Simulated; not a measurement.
This script for a ranking of polymorphs by energy of 2 structures of LiBe with the program's Python interface holds a mistake.

The script, `polymorphs.py`:
```python
"""Polymorphs of LiBe, after relaxing atoms and volume at fixed cell shape."""

import dft as az
import numpy as np
import spglib

PHASES = {
    "Pm-3m": (
        [(2.811153, 0.0, 0.0), (0.0, 2.811153, 0.0), (0.0, 0.0, 2.811153)],
        [
            ("Li", (0.0, 0.0, 0.0)),
            ("Be", (0.5, 0.5, 0.5)),
        ],
    ),
    "P2_1/m": (
        [(2.295986, 0.0, 0.0), (0.0, 3.612773, 0.0), (-0.401743, 0.0, 5.513526)],
        [
            ("Li", (0.736848, 0.25, 0.154858)),
            ("Li", (0.263152, 0.75, 0.845142)),
            ("Be", (0.756418, 0.25, 0.576172)),
            ("Be", (0.243582, 0.75, 0.423828)),
        ],
    ),
}


def build(vectors, sites):
    crystal = az.Crystal(lattice=az.Lattice.of(vectors))
    for symbol, position in sites:
        crystal = crystal.atom(symbol, position)
    return crystal


def solve(name, crystal):
    calc = (
        crystal.calculation()
        .functional("PBEsol")
        .basis(470)  # cutoff of the orbital basis
        .kpoints(spacing=0.27)  # sampling of the Brillouin zone
        .occupations("gaussian", width=0.1)  # the run then minimises F = E - TS
        .stress()
        .band_table()  # levels at the mesh points
    )
    calc = calc.relax(force_tolerance=0.01, max_steps=30, fix_cell=["shape"])
    return calc.run(threads=1, pin="off")


def space_group(outcome):
    sites = outcome.report["lattice"]["sites"]
    kinds = sorted({site["symbol"] for site in sites})
    cell = (outcome.lattice.cell_ang, [site["position_frac"] for site in sites], [kinds.index(site["symbol"]) for site in sites])
    return spglib.get_spacegroup(cell, symprec=0.01)


def volume_per_atom(outcome):
    return abs(np.linalg.det(outcome.lattice.cell_ang)) / len(outcome.lattice.sites)

phases = {name: build(*cell) for name, cell in PHASES.items()}

done = {}
for name, crystal in phases.items():
    try:
        done[name] = solve(name, crystal)
    except az.NonConvergedError as error:
        print(name, "did not converge:", str(error)[:120])

energy = {name: o.report["energy_sigma0_ev"] for name, o in done.items()}
lowest = min(energy.values())
rows = [(name, len(o.lattice.sites), 1000 * (energy[name] - lowest), space_group(o), volume_per_atom(o)) for name, o in done.items()]
rows.sort(key=lambda row: row[2])
print("     phase       atoms  dE (meV/atom)  space group  V (A^3/atom)")
for row in rows:
    print(f"{str(row[0]):>10}  {row[1]:10d}  {row[2]:13.1f}  {str(row[3]):>11}  {row[4]:12.3f}")
print("lowest in energy:", rows[0][0])
```

```console
$ python polymorphs.py
     phase       atoms  dE (meV/atom)  space group  V (A^3/atom)
    P2_1/m           4            0.0  P2_1/m (11)        11.266
     Pm-3m           2       293446.0  Pm-3m (221)        11.041
lowest in energy: P2_1/m
```

No error stopped it. What is wrong with the input all the same?

The fault: energies of cells with unlike numbers of atoms are compared without dividing by the count. Mended:

```diff
--- before
+++ after
@@ -66,3 +66,3 @@
 
-energy = {name: o.report["energy_sigma0_ev"] for name, o in done.items()}
+energy = {name: o.report["energy_sigma0_ev"] / len(o.lattice.sites) for name, o in done.items()}
 lowest = min(energy.values())
```

The mended script runs so:

`python polymorphs.py` gives:
```text
     phase       atoms  dE (meV/atom)  space group  V (A^3/atom)
    P2_1/m           4            0.0  P2_1/m (11)        11.266
     Pm-3m           2          217.5  Pm-3m (221)        11.041
lowest in energy: P2_1/m
```

Reading the output:
- Atoms and volume are relaxed with the cell's shape held, which in cells of lower than cubic symmetry can hide stresses and shift volumes.
- The cells come from databases of deposited and of computed structures, and not all need be stable phases.
- The ranking holds among these structures alone, at zero temperature; the ground state may be another structure. Differences under about 40 meV an atom lie within the error of mesh and functional.
- Run time: 9.1 s on 1 thread of AMD EPYC 9B14 (Zen 4), on a shared host, peak memory 0.48 GiB.

(Lines on the test bed's own set-up are left out of the output.)
